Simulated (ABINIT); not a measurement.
Crystal: CaTl.

```
CELL_PARAMETERS angstrom
3.84700 0.00000 0.00000
0.00000 3.84700 0.00000
0.00000 0.00000 3.84700
ATOMIC_POSITIONS crystal
Tl 0.50000 0.50000 0.50000
Ca 0.00000 0.00000 0.00000
```

```yaml
Program: ABINIT 10.8.3 (patched build)
Task: single point
Functional: PBE
Potentials_or_basis: JTH PAW PBE v2.0
Cutoff: 599 eV
k_mesh: 7 × 7 × 7
Occupations: fermi-dirac, width 0.05 eV
Spin: no spin polarisation
```

On this cell: pressure 1.1 GPa; largest force zero by symmetry; band gap on the k mesh none (metal or under the smearing width).

The same run follows on a disturbed copy (atoms moved at random, drawn with an rms of 0.05 Å):

```xyz
2
Lattice="3.8470 0.0000 0.0000 0.0000 3.8470 0.0000 0.0000 0.0000 3.8470" Properties=species:S:1:pos:R:3 pbc="T T T"
Tl    1.8948    1.9118    1.9567
Ca   -0.0474   -0.0137    0.0569
```

**Question.** What changes?

**Answer.** The energy (extrapolated to zero smearing) moves by +0.5 meV/atom; pressure 1.1 GPa; largest force 0.068 eV/Å; band gap on the k mesh none (metal or under the smearing width).

Forces in eV/Å, atoms in the order of the input:
```
Tl  -0.042 -0.004  0.053
Ca   0.042  0.004 -0.053
```

Cost: of two timed runs behind this (PBE single point; inputs of 2 atoms), the shorter took 21 s of wall time and the longer 2.8 min, on one thread of Arm Neoverse V1. Launch command: `abinit run.abi > log 2>&1`. The hosts were shared with other jobs.
